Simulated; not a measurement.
## Two inputs for LiCaAlF6

Cell: a structure deposited in the COD, atoms as given.

```cif
data_LiCaAlF6
_symmetry_space_group_name_H-M 'P-31c'
_symmetry_Int_Tables_number 163
_cell_length_a 5.0080
_cell_length_b 5.0080
_cell_length_c 9.6420
_cell_angle_alpha 90.000
_cell_angle_beta 90.000
_cell_angle_gamma 120.000
loop_
_atom_site_label
_atom_site_type_symbol
_atom_site_symmetry_multiplicity
_atom_site_Wyckoff_symbol
_atom_site_fract_x
_atom_site_fract_y
_atom_site_fract_z
Li Li 2 c 0.3333 0.6667 0.2500
Ca Ca 2 b 0.0000 0.0000 0.0000
Al Al 2 d 0.6667 0.3333 0.2500
F F 12 i 0.3768 0.0310 0.1434
```

One atom of each set is listed.

Reference run. Level of theory: DFT, PBE, plane waves and PAW, scalar-relativistic, 420 eV cutoff, Γ-centred 6×6×3 k-points, Fermi–Dirac smearing 0.02 eV.

Q: The input is changed as follows: `basis.ecutrho_ratio`: not typed → 12. What happens to V_zz (10²¹ V/m²) and η?

A: 

```csv
site,V_zz reference,η reference,V_zz changed,η changed
Ca,-1.04,0.00,-1.04,0.00
Al,0.095,0.00,0.095,0.00
F,6.14,0.50,6.15,0.50
```

No V_zz moves by more than 0.02. Sites with |V_zz| of 0.02 or less aren't listed. SCF iterations: 7 and 7.

On the reference run: The largest force is 0.4 eV/Å, so the atoms aren't at the calculated equilibrium and relaxing them would move these values.

Cost: of two timed runs behind this (inputs of 18 atoms), the shorter took 25 s of wall time and the longer 30 s, on one thread of Arm Neoverse V2. Launch command: `dft run input.yaml --threads 1 --pin off --max-ram 2560MiB --backend cpu --events-out ev --progress --plain --runs-dir out`. The hosts were shared, so the times are rough. The program was a development build.
